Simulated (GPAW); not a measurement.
A run of GPAW 26.7.0 is set up as follows.

run.py

```python
from ase import Atoms
from ase.calculators.mixing import SumCalculator
from ase.filters import FrechetCellFilter
from ase.io import write
from ase.optimize import LBFGS
from dftd4.ase import DFTD4
from gpaw import GPAW, PW

atoms = Atoms(['Ga', 'Ga', 'P', 'P'],
              cell=[[3.8417188846, 0.0, 0.0],
                    [-1.9208594423, 3.3270261483, 0.0],
                    [0.0, 0.0, 6.33293273]],
              scaled_positions=[[0.3333333333, 0.6666666667, 0.00005449],
                                [0.6666666667, 0.3333333333, 0.50005449],
                                [0.3333333333, 0.6666666667, 0.37394551],
                                [0.6666666667, 0.3333333333, 0.87394551]],
              pbc=True)

calc = GPAW(mode=PW(600),
            xc='revPBE',
            kpts={'size': (6, 6, 3), 'gamma': True},
            occupations={'name': 'fermi-dirac', 'width': 0.05},
            nbands=18,
            convergence={'density': 1e-05, 'energy': 1e-05},
            maxiter=150,
            txt='gpaw.txt')
atoms.calc = SumCalculator([calc, DFTD4(method='revpbe')])
opt = LBFGS(FrechetCellFilter(atoms), trajectory='relax.traj', logfile='-')
done = opt.run(fmax=0.05, steps=100)
calc.write('gs.gpw')
write('result.traj', atoms)
print('Converged:', done)
print('Cell:', atoms.cell.cellpar().round(4))
print('Volume:', round(atoms.get_volume(), 4))
print(atoms.get_scaled_positions().round(5))
```

Potentials or basis: the program's PAW data sets (release 1.2.1) made for this functional, pw.

Launch:

```console
$ OMP_NUM_THREADS=1 python run.py
```

Problem. What does it give for the band gap on the k mesh?

Solution. 1.48 eV, direct.

Problem. What does it give for the dispersion energy per atom?

Solution. -0.702 eV.

Final structure:
```
Ga P
1.0
     3.84172    0.00000    0.00000
    -1.92086    3.32703    0.00000
     0.00000    0.00000    6.33293
Ga P
2 2
Direct
  0.33333 0.66667 0.00005
  0.66667 0.33333 0.50005
  0.33333 0.66667 0.37395
  0.66667 0.33333 0.87395
```

Caveat: the relaxation stopped at its first step, so nothing moved; the real-space grid changes only in steps as the cell moves; an odd mesh through Γ misses points on the zone boundary, where band edges often lie.

Cost: the revPBE+D4 cell relaxation behind this (4 atoms in its input) took 14 s of wall time on one thread of Arm Neoverse V2. The host was shared with other jobs, which can slow a run.
